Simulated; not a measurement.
**What DFT gives for Ti2Pd3**

```
Ti Pd
1.0
     0.00000    4.61346    0.00000
     7.12401   -2.30673    0.00000
     0.00000    0.00000   -4.58363
Ti Pd
4 6
Direct
  0.30000 0.20000 0.75000
  0.70000 0.80000 0.25000
  0.90000 0.20000 0.25000
  0.10000 0.80000 0.75000
  0.72000 0.00000 0.75000
  0.28000 0.00000 0.25000
  0.92000 0.40000 0.75000
  0.08000 0.60000 0.25000
  0.48000 0.40000 0.25000
  0.52000 0.60000 0.75000
```

Single point with PBE, no spin polarisation. Cutoff 420 eV, PAW datasets, 7×7×6 Γ-centred k mesh, fermi-dirac filling (width 0.1 eV).

**Contacts.** Ti–Pd at 2.63 Å: least valence density 0.32 e/Å³ and ELF 0.21 there. Pd–Pd at 2.71 Å: least valence density 0.32 e/Å³ and ELF 0.19 there. Ti–Ti at 2.85 Å: least valence density 0.19 e/Å³ and ELF 0.17 there. These are pseudo-fields; inside the PAW spheres they differ from the all-electron ones.
**Electronic structure.** It is a metal, with about 11 states/eV a cell as the mean within 0.25 eV of the Fermi level, mostly Ti d (69 %) and Pd d (16 %).
**Formation energy.** -0.51 eV an atom against the elements' usual phases (free molecules for gases, crystals otherwise, with no correction for O₂ or N₂), so it is bound against them; other compounds may still compete. Relaxing would lower it.
**Stress.** The pressure is 7.7 GPa (compression positive), so with the atoms held at these fractions the cell would first expand; the forces are large, so a full relaxation may end otherwise. The principal stresses 5.5, 7.5, 10.0 GPa differ, so its shape would change too.
**Forces.** The largest is on Ti2 (and as large on other atoms): 1.65 eV/Å, components (-1.24, -1.09, 0.00). It makes 164° with the line to a nearest neighbour, Pd6 at 2.63 Å, pointing away from it.
**Charges.** Bader charges in e: Ti +1.35, Pd -1.28 to -0.70. In the mean Ti gives up most and Pd takes most.

Origin: a database entry at a rescaled volume. Caveats: atoms or cell far from equilibrium.

Run time: the run behind this (10 atoms in its input) needed 3.4 min on one thread (processor not recorded). The program was a development build.
